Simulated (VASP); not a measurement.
BIr under changes of volume

One of the cells (10.832 Å³/atom); the others are scaled copies at fixed shape and fractional positions:

```
Ir B
1.0
     3.03728    0.00000    0.00000
    -1.51864    2.63036    0.00000
     0.00000    0.00000    2.71165
Ir B
1 1
Direct
  0.66667 0.33333 0.00000
  0.00000 0.00000 0.50000
```

The cell comes from a database or a generator and needn't be the stable form of this composition.

```yaml
Program: VASP 6.6.1
Functional: r2SCAN
Potentials_or_basis: VASP PAW PBE potentials, release 64 (Ir, B)
Cutoff: 520 eV
k_mesh: 8 × 8 × 8
Occupations: fermi-dirac, width 0.05 eV
Spin: no spin polarisation
```

```csv
volume (Å³/atom),energy over the lowest point (meV/atom),pressure (GPa)
10.399,19.51,14.9
10.615,4.75,7.0
10.832,0.00,0.0
11.049,4.21,-6.3
11.265,?,?
```

Question: What does the run at 11.265 Å³/atom give?

Answer: Energy over the lowest point 16.44 meV/atom; pressure -11.9 GPa.

Worked out: A Birch-Murnaghan fit of order 2 (a polynomial in V^(-2/3)) to the other rows has its minimum at 10.83 Å³/atom with B0 = V·E''(V) = 333 GPa at fixed shape and positions, which overstates the stiffness. It gives 16.59 meV/atom at 11.265 Å³/atom, against the run's 16.44, and -dE/dV = -12.0 GPa, against -11.9.

Energies are extrapolated to zero smearing.

Caveats: the PAW data sets were made with another functional, which shifts forces and pressure a little.

Cost: 4 timed runs behind this (r2SCAN equation of state; inputs of 2 atoms) took 26 to 29 s of wall time each, on one MPI rank of Intel Xeon Platinum 8488C (Sapphire Rapids). Launch command: `mpirun -np 1 vasp_std > vasp.out`. The hosts were shared with other jobs.
